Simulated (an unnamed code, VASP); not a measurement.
## CsSrF3 (Pm-3m) in two plane-wave programs

Wanted: the spread between two codes on one cell, functional and k mesh. The cell is taken from a series of runs on this material, whose earlier steps may have relaxed, scaled, displaced or heated it; both programs get it as it stands.

Main program and level: unnamed code; plane waves, with VASP 6.6.1 beside it; r2SCAN.

## (1) The starting structure

Symmetry: Pm-3m, No. 221, cubic system. The conventional cell has a = 4.763 Å, b = 4.763 Å, c = 4.763 Å, α = 90.00°, β = 90.00°, γ = 90.00°. Nearest to Cs lie 12 F at 3.37 Å. Nearest to Sr lie 6 F at 2.38 Å. Nearest to F lie 2 Sr at 2.38 Å and 4 Cs at 3.37 Å. Farther neighbours and most contacts between anions are not listed.

As a file:

```cif
data_structure
_symmetry_space_group_name_H-M 'P 1'
_symmetry_Int_Tables_number 1
_cell_length_a 4.7632
_cell_length_b 4.7632
_cell_length_c 4.7632
_cell_angle_alpha 90.000
_cell_angle_beta 90.000
_cell_angle_gamma 90.000
_cell_volume 108.07
loop_
_atom_site_label
_atom_site_type_symbol
_atom_site_fract_x
_atom_site_fract_y
_atom_site_fract_z
_atom_site_occupancy
Cs1 Cs 0.00000 0.00000 0.00000 1
Sr2 Sr 0.50000 0.50000 0.50000 1
F3 F 0.00000 0.50000 0.50000 1
F4 F 0.50000 0.00000 0.50000 1
F5 F 0.50000 0.50000 0.00000 1
```

## (2) VASP: relaxation of cell and atoms, r2SCAN

The relaxed volume is the usual yardstick between codes: in a stiff, nearly cubic crystal its relative difference is about their pressure difference at one cell divided by the bulk modulus.

Lines of VASP's logs that name or quote its potential files are left out.

INCAR

```
SYSTEM = CsSrF3
PREC = Accurate ; ENCUT = 600
EDIFF = 1E-7 ; ISMEAR = 0
SIGMA = 0.01 ; LREAL = .FALSE.
LASPH = .TRUE. ; NELM = 100
ALGO = Normal ; ISIF = 3
LWAVE = .FALSE. ; LCHARG = .FALSE.
METAGGA = R2SCAN ; LMIXTAU = .TRUE.
IBRION = 2 ; NSW = 80
EDIFFG = -0.005
```

POSCAR

```
CsSrF3
1.0
    4.7632470000      0.0000000000      0.0000000000
    0.0000000000      4.7632470000      0.0000000000
    0.0000000000      0.0000000000      4.7632470000
Cs Sr F
1 1 3
Direct
    0.0000000000      0.0000000000      0.0000000000
    0.5000000000      0.5000000000      0.5000000000
    0.0000000000      0.5000000000      0.5000000000
    0.5000000000      0.0000000000      0.5000000000
    0.5000000000      0.5000000000      0.0000000000
```

KPOINTS

```
Automatic mesh
0
G
  6 6 6
  0 0 0
```

The projector-augmented-wave data sets are Cs_sv, Sr_sv and F (PBE family, release 64).

Started as:

```bash
$ mpirun -np 1 vasp_std > vasp.out
```

Numbers of over 12 decimals in the logs are rounded to 6 here.

The program printed:

```text
[banner, memory and clock lines left out]
POSCAR found type information on POSCAR CsSrF
 POSCAR found :  3 types and       5 ions
|                                                                             |
|                                                                             |
|     You enforced a specific xc type in the INCAR file but a different       |
|     [... a line on the potential file left out ...]
|     I HOPE YOU KNOW WHAT YOU ARE DOING!                                     |
|                                                                             |

 LDA part: xc-table for (None), standard interpolation
 POSCAR, INCAR and KPOINTS ok, starting setup
 FFT: planning ... GRIDC
 FFT: planning ... GRID_SOFT
 FFT: planning ... GRID
 WAVECAR not read
 entering main loop
N       E                     dE             d eps       ncg     rms          rms(c)
DAV:   1     0.277913829688E+03    0.27791E+03   -0.23760E+04   960   0.177E+03
DAV:   2    -0.613568790969E+02   -0.33927E+03   -0.33303E+03  1256   0.365E+02
DAV:   3    -0.824677818397E+02   -0.21111E+02   -0.21076E+02  1288   0.983E+01
DAV:   4    -0.835678836296E+02   -0.11001E+01   -0.10989E+01  1696   0.128E+01
DAV:   5    -0.835729816864E+02   -0.50981E-02   -0.50980E-02  1240   0.884E-01    0.185E+01
DAV:   6    -0.716257320216E+02    0.11947E+02   -0.75496E+00  1328   0.213E+01    0.142E+01
DAV:   7    -0.666627776498E+02    0.49630E+01   -0.26974E+00  1248   0.139E+01    0.552E+00
DAV:   8    -0.732649888646E+02   -0.66022E+01   -0.15153E+00  1032   0.116E+01    0.252E+00
DAV:   9    -0.667934551348E+02    0.64715E+01   -0.11426E+00  1152   0.796E+00    0.983E-01
DAV:  10    -0.672895030943E+02   -0.49605E+00   -0.36681E-01  1096   0.462E+00    0.566E-01
DAV:  11    -0.671257373489E+02    0.16377E+00   -0.40466E-02  1008   0.193E+00    0.545E-01
DAV:  12    -0.677513748342E+02   -0.62564E+00   -0.24198E-01   976   0.419E+00    0.394E-01
DAV:  13    -0.677493705534E+02    0.20043E-02   -0.56643E-03  1272   0.795E-01    0.393E-01
DAV:  14    -0.677515504874E+02   -0.21799E-02   -0.76690E-04  1296   0.252E-01    0.340E-01
[...]
DAV:  21    -0.677548847830E+02   -0.25018E-03   -0.15361E-04   992   0.113E-01    0.251E-02
DAV:  22    -0.677548780740E+02    0.67090E-05   -0.28170E-05  1008   0.497E-02    0.158E-02
DAV:  23    -0.677548979602E+02   -0.19886E-04   -0.10838E-05  1088   0.294E-02    0.579E-03
DAV:  24    -0.677548990574E+02   -0.10972E-05   -0.71910E-07  1256   0.812E-03    0.338E-03
DAV:  25    -0.677548993273E+02   -0.26989E-06   -0.19479E-07   880   0.555E-03    0.235E-03
DAV:  26    -0.677548989769E+02    0.35038E-06   -0.33046E-07  1024   0.657E-03    0.135E-03
DAV:  27    -0.677548995256E+02   -0.54867E-06   -0.16572E-07   728   0.496E-03    0.139E-03
DAV:  28    -0.677548995906E+02   -0.64972E-07   -0.50334E-08   760   0.160E-03
   1 F= -.67754900E+02 E0= -.67754900E+02  d E =-.677549E+02
       N       E                     dE             d eps       ncg     rms          rms(c)
DAV:   1    -0.677566394372E+02   -0.17399E-02   -0.36792E-02   960   0.148E+00    0.370E-01
DAV:   2    -0.677551334797E+02    0.15060E-02   -0.73013E-03   960   0.567E-01    0.709E-02
DAV:   3    -0.677549604970E+02    0.17298E-03   -0.23062E-04   992   0.136E-01    0.437E-02
DAV:   4    -0.677548946088E+02    0.65888E-04   -0.19105E-04  1280   0.142E-01    0.223E-02
DAV:   5    -0.677548847084E+02    0.99004E-05   -0.16909E-04   992   0.134E-01    0.190E-02
DAV:   6    -0.677549437781E+02   -0.59070E-04   -0.10768E-04   960   0.112E-01    0.651E-03
DAV:   7    -0.677549847770E+02   -0.40999E-04   -0.14060E-05  1432   0.399E-02    0.296E-03
DAV:   8    -0.677549900572E+02   -0.52802E-05   -0.10035E-06  1192   0.897E-03    0.242E-03
DAV:   9    -0.677549905951E+02   -0.53788E-06   -0.66843E-06   960   0.262E-02    0.344E-03
DAV:  10    -0.677549942478E+02   -0.36527E-05   -0.18088E-06   960   0.143E-02    0.587E-04
DAV:  11    -0.677549943201E+02   -0.72311E-07   -0.25745E-08   832   0.168E-03
   2 F= -.67754994E+02 E0= -.67754994E+02  d E =-.947295E-04
[... lines that VASP prints between these steps are left out, but for these:]
 reached required accuracy - stopping structural energy minimisation
```

Hardware: 1 MPI rank of an x86-64 processor (model not recorded), shared host.

Parts of OUTCAR (step 2):

```text
 ion  position               nearest neighbor table
   1  0.000  0.000  0.000-   2 4.13   2 4.13   2 4.13   2 4.13   2 4.13   2 4.13   2 4.13   2 4.13

   2  0.500  0.500  0.500-   3 2.38   4 2.38   5 2.38   5 2.38   4 2.38   3 2.38   1 4.13   1 4.13
                             1 4.13   1 4.13   1 4.13   1 4.13   1 4.13   1 4.13
   3  0.000  0.500  0.500-   2 2.38   2 2.38
   4  0.500  0.000  0.500-   2 2.38   2 2.38
   5  0.500  0.500  0.000-   2 2.38   2 2.38

----------------------------------------------------------------------------------------

  volume of cell :     108.0710

  direct lattice vectors                    reciprocal lattice vectors
     4.763247000  0.000000000  0.000000000     0.209940824  0.000000000  0.000000000
     0.000000000  4.763247000  0.000000000     0.000000000  0.209940824  0.000000000
     0.000000000  0.000000000  4.763247000     0.000000000  0.000000000  0.209940824

 Following reciprocal coordinates:
            Coordinates               Weight
  0.000000  0.000000  0.000000      1.000000
  0.166667  0.000000  0.000000      6.000000
  0.333333  0.000000  0.000000      6.000000
  0.500000  0.000000  0.000000      3.000000
  0.166667  0.166667  0.000000     12.000000
  0.333333  0.166667  0.000000     24.000000
  0.500000  0.166667  0.000000     12.000000
  0.333333  0.333333  0.000000     12.000000
  0.500000  0.333333  0.000000     12.000000
  0.500000  0.500000  0.000000      3.000000
  0.166667  0.166667  0.166667      8.000000
  0.333333  0.166667  0.166667     24.000000
  0.500000  0.166667  0.166667     12.000000
  0.333333  0.333333  0.166667     24.000000
  0.500000  0.333333  0.166667     24.000000
  0.500000  0.500000  0.166667      6.000000
  0.333333  0.333333  0.333333      8.000000
[...]
14      -3.2532      2.00000
     15      -3.2141      2.00000
     16      -3.0875      2.00000
     17      -3.0290      2.00000
     18      -2.9558      2.00000
     19      -2.9197      2.00000
     20      -2.8959      2.00000
     21       6.0743      0.00000
     22       6.6899      0.00000
     23       6.8512      0.00000
     24       7.2575      0.00000

 k-point    13 :       0.5000    0.1667    0.1667
  band No.  band energies     occupation
      1     -33.4626      2.00000
      2     -22.9548      2.00000
      3     -22.8256      2.00000
      4     -22.8162      2.00000
      5     -21.0374      2.00000
      6     -14.9702      2.00000
      7     -14.9700      2.00000
      8     -14.5548      2.00000
      9      -7.6313      2.00000
     10      -7.5305      2.00000
     11      -7.4582      2.00000
     12      -3.8809      2.00000
     13      -3.4987      2.00000
     14      -3.2752      2.00000
     15      -3.2344      2.00000
     16      -3.1102      2.00000
     17      -3.0096      2.00000
     18      -2.9673      2.00000
     19      -2.9200      2.00000
     20      -2.9134      2.00000
     21       6.5390      0.00000
     22       6.7853      0.00000
     23       6.9079      0.00000
     24       7.4003      0.00000

 k-point    14 :       0.3333    0.3333    0.1667
  band No.  band energies     occupation
      1     -33.4598      2.00000
      2     -22.9090      2.00000
      3     -22.9081      2.00000
      4     -22.8209      2.00000
      5     -21.0362      2.00000
      6     -14.9678      2.00000
      7     -14.6953      2.00000
      8     -14.6941      2.00000
      9      -7.6368      2.00000
     10      -7.6083      2.00000
     11      -7.4728      2.00000
     12      -3.6335      2.00000
     13      -3.5947      2.00000
     14      -3.5591      2.00000
     15      -3.2634      2.00000
     16      -3.2587      2.00000
     17      -3.0439      2.00000
     18      -2.9501      2.00000
     19      -2.9116      2.00000
     20      -2.8099      2.00000
     21       6.4353      0.00000
     22       6.8401      0.00000
     23       6.9523      0.00000
     24       7.3283      0.00000

 k-point    15 :       0.5000    0.3333    0.1667
  band No.  band energies     occupation
      1     -33.4569      2.00000
      2     -22.9500      2.00000
      3     -22.9063      2.00000
      4     -22.8198      2.00000
      5     -21.0371      2.00000
      6     -14.9654      2.00000
      7     -14.6927      2.00000
      8     -14.5514      2.00000
      9      -7.6705      2.00000
     10      -7.6346      2.00000
     11      -7.4770      2.00000
     12      -3.8855      2.00000
     13      -3.6163      2.00000
     14      -3.6107      2.00000
     15      -3.2836      2.00000
     16      -3.2645      2.00000
     17      -3.0315      2.00000
     18      -2.9411      2.00000
     19      -2.9129      2.00000
     20      -2.7819      2.00000
     21       6.4986      0.00000
     22       6.8590      0.00000
     23       7.0925      0.00000
     24       7.1025      0.00000

------------------------ aborting loop because EDIFF is reached ----------------------------------------

  FORCE on cell =-STRESS in cart. coord.  units (eV):
  Direction    XX          YY          ZZ          XY          YZ          ZX
  --------------------------------------------------------------------------------------
  augment    48.54805    48.54805    48.54805    -0.00000     0.00000     0.00000
  -------------------------------------------------------------------------------------
  Total        0.0085181      0.0085181      0.0085181     -0.0000000     -0.0000000     -0.0000000
  in kB        0.1260042      0.1260042      0.1260042     -0.0000000     -0.0000000     -0.0000000
  external PRESSURE =       0.1260042 kB  Pullay stress =       0.0000000 kB

 VOLUME and BASIS-vectors are now :
 -----------------------------------------------------------------------------
  energy-cutoff  :      600.00
  volume of cell :      108.31
      direct lattice vectors                 reciprocal lattice vectors
     4.766763550 -0.000000000 -0.000000000     0.209785946  0.000000000 -0.000000000
    -0.000000000  4.766763550 -0.000000000     0.000000000  0.209785946 -0.000000000
     0.000000000  0.000000000  4.766763550     0.000000000  0.000000000  0.209785946

 POSITION                                       TOTAL-FORCE (eV/Angst)
 -----------------------------------------------------------------------------------
      0.00000      0.00000      0.00000         0.000000      0.000000     -0.000000
      2.38338      2.38338      2.38338         0.000000     -0.000000     -0.000000
     -0.00000      2.38338      2.38338        -0.000000     -0.000000     -0.000000
      2.38338      0.00000      2.38338         0.000000     -0.000000      0.000000
      2.38338      2.38338     -0.00000        -0.000000      0.000000     -0.000000
 -----------------------------------------------------------------------------------
    total drift:                                0.000000      0.000000     -0.000000

  FREE ENERGIE OF THE ION-ELECTRON SYSTEM (eV)
  ---------------------------------------------------
  free  energy   TOTEN  =       -67.7549943201 eV

  energy  without entropy=      -67.7549943201  energy(sigma->0) =      -67.75499432

 reached required accuracy - stopping structural energy minimisation

[... 5 further parts left out ...]
```

CONTCAR:

```
CsSrF3
   1.00000000000000
     4.7667635501894035   -0.0000000000000000   -0.0000000000000000
    -0.0000000000000000    4.7667635501894035   -0.0000000000000000
     0.0000000000000000    0.0000000000000000    4.7667635501894035
  Cs              Sr              F
     1     1     3
Direct
     0.0000000000000000    0.0000000000000000    0.0000000000000000
     0.5000000000000000    0.5000000000000000    0.5000000000000000
     0.0000000000000000    0.5000000000000000    0.5000000000000000
     0.5000000000000000    0.0000000000000000    0.5000000000000000
     0.5000000000000000    0.5000000000000000    0.0000000000000000
```

(Continued in part 2 of 2.)

[Lines on the potential files, build, host, timing and source positions are cut from VASP's logs without a mark.]

[Logs are printed without paths, hosts, clocks, repeated set-up lines and the standing remarks that a program may print on its own settings, such as how far it seeks lower states.]

[Hosts, paths, dates, database ids (printed as entryN), source tags and the programs' standing remarks are cut or masked in the printed files.]

[VASP runs that did not converge can be left out without a line of their own.]
